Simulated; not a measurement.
# Zone-centre phonons of ScPt3: input and output

Computed with an electronic-structure code, DFT PBEsol, scalar-relativistic, plane waves, PAW.

Launched with:
```bash
dft run input.yaml --threads 1 --pin off --max-ram 3072MiB --backend cpu --events-out ev --progress --plain --runs-dir out
```

Input (bare energies are in eV):
```yaml
crystal:
  lattice:
    - [3.9536871339, 0.0, 0.0]
    - [0.0, 3.9536871339, 0.0]
    - [0.0, 0.0, 3.9536871339]
  atoms:
    - { symbol: Sc, position: [0.0, 0.0, 0.0] }
    - { symbol: Pt, position: [0.0, 0.5, 0.5] }
    - { symbol: Pt, position: [0.5, 0.0, 0.5] }
    - { symbol: Pt, position: [0.5, 0.5, 0.0] }
basis:
  ecutwfc: 420
kpoints:
  mp_grid: { grid: [10, 10, 10] }
hamiltonian:
  xc: pbesol
scf:
  occupations: { method: fermi_dirac, width: 0.15 }
output:
  eigenvalues: true
phonons:
  method: dfpt
  eigenvectors: true
```

The end of the output:
```
--- Phonons (Γ-DFPT): 3 representative perturbations + reference, on 216 of 1000 k-points (Σ response iterations 9) ---
  k mesh reduced under 8 symmetry operations, with k and −k counted as one. Each operation leaves every solved displacement unchanged or reverses it
  ASR residual: 6.469e-4 → 0.000e0 eV/Å²; symmetrization residual: 9.041e-6 eV/Å²
  ASR residual per site (eV/Å²): 6.47e-4 5.92e-4 5.92e-4 5.92e-4
  Γ frequencies (cm⁻¹): 0.00 0.00 0.00 125.44 125.44 125.44 161.00 161.00 161.00 233.22 233.22 233.22
  non-analytic LO–TO correction: not included (Born effective charges unavailable; polar crystals: no LO–TO splitting at Γ)
```

Time: 3.9 min on 1 thread of Arm Neoverse V1 (shared host), peak memory 1.7 GiB.

In a metal, frequencies and elastic constants depend on the k mesh and the smearing, soft modes and shear constants most. Spin–orbit coupling is left out, which can shift energies with elements as heavy as these.